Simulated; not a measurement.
How far is PAW off for KAuS?

```
K S Au
1.0
     3.15200   -3.92500    0.00000
     3.15200    3.92500    0.00000
     0.00000    0.00000    6.52000
K S Au
2 2 2
Cartesian
  3.1520 -0.9970 1.6300
  3.1520 0.9970 4.8900
  3.1520 2.2922 1.6300
  3.1520 -2.2922 4.8900
  0.0000 0.0000 0.0000
  0.0000 0.0000 3.2600
```

Atom numbers follow the list: K1, K2, S3, S4, Au5, Au6.

The cell is COD entry 1510204, as deposited and not checked against the literature; nothing was relaxed.

Spin–orbit coupling is left out, though it moves levels of the heavy atoms by tenths of an eV or more.

Methods: DFT, PBE, PAW with the program's default frozen-core files, scalar-relativistic; DFT, PBE, all-electron LAPW, scalar-relativistic.

For PAW: a Γ-centred 5×5×4 k mesh, Fermi–Dirac smearing of 0.03 eV, cutoff 420 eV, no spin polarisation. LAPW targets a basis error of 1 meV/atom. The runs share mesh, smearing and spin set-up. Plane-wave (PAW) pressures include the program's estimate of the Pulay term.

Stress and pressure are positive in compression.

Levels count from the top of the valence band.

PAW results:

```csv
quantity,PAW
pressure (GPa),2.26
stress xx (GPa),1.28
stress yy (GPa),2.62
stress zz (GPa),2.88
"force on K1, y (eV/Å)",0.017
"force on S3, y (eV/Å)",-0.331
band gap (eV),2.030
highest filled level at Σ0 (eV),-0.097
lowest empty level at Σ0 (eV),2.735
highest filled level at T (eV),-1.140
lowest empty level at T (eV),2.950
highest filled level at A0 (eV),-1.032
lowest empty level at A0 (eV),3.011
```

(1) What does all-electron LAPW give for the same quantities?

## Answers

(1) 
```json
{"quantity": "pressure (GPa)", "LAPW": "2.27"}
{"quantity": "stress xx (GPa)", "LAPW": "1.28"}
{"quantity": "stress yy (GPa)", "LAPW": "2.63"}
{"quantity": "stress zz (GPa)", "LAPW": "2.89"}
{"quantity": "force on K1, y (eV/Å)", "LAPW": "0.017"}
{"quantity": "force on S3, y (eV/Å)", "LAPW": "-0.334"}
{"quantity": "band gap (eV)", "LAPW": "2.030"}
{"quantity": "highest filled level at Σ0 (eV)", "LAPW": "-0.097"}
{"quantity": "lowest empty level at Σ0 (eV)", "LAPW": "2.733"}
{"quantity": "highest filled level at T (eV)", "LAPW": "-1.140"}
{"quantity": "lowest empty level at T (eV)", "LAPW": "2.953"}
{"quantity": "highest filled level at A0 (eV)", "LAPW": "-1.032"}
{"quantity": "lowest empty level at A0 (eV)", "LAPW": "3.014"}
```

Of two timed runs behind this (inputs of 6 atoms), the shorter took 29 s of wall time and the longer 2.1 min, on 2 threads (processor not recorded). The program was a development build.
